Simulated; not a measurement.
Crystal: LiCl.

```
Cl Li
1.0
     0.00000    2.56477    2.56477
     2.56477    0.00000    2.56477
     2.56477    2.56477    0.00000
Cl Li
1 1
Direct
  0.50000 0.50000 0.50000
  0.00000 0.00000 0.00000
```

Base run:

```yaml
Program: an electronic-structure code
Functional: PBE
Potentials_or_basis: all-electron LAPW, scalar-relativistic
Cutoff: 161 eV (chosen from the basis error)
Basis_error_allowed: 0.001 eV/atom
k_mesh: 9 × 9 × 9
Occupations: fermi-dirac, width 0.05 eV
Spin: no spin polarisation
```

Its results: band gap on the k mesh 6.33 eV, direct; pressure 0.4 GPa.

Question: After a change of settings the same cell gave: band gap on the k mesh 6.12 eV, direct; pressure -1.3 GPa. Which change was it?
A. functional from PBE to r2SCAN
B. functional from PBE to PBEsol
C. potentials or basis from all-electron LAPW, scalar-relativistic to all-electron PAW datasets made for the crystal; k mesh from 9 × 9 × 9 to 6 × 6 × 6

Answer: B.

PBEsol binds more tightly than PBE, so the same cell stands under less pressure.

Caveats: an odd mesh through Γ misses points on the zone boundary, where band edges often lie (some runs).

The runs don't all hold the same shells in valence.

Wall times with 2 atoms in the input: PBE single point (2 runs), 2.5 to 3.1 s each; PBEsol band structure, 4.6 s; r2SCAN band structure, 5.6 s. They ran on one thread of AMD EPYC 7R43 (Zen 3) or Intel Xeon Platinum 8259CL (Skylake/Cascade Lake). Each time covers all that its run computed. The hosts were shared with other jobs. The program was a development build.
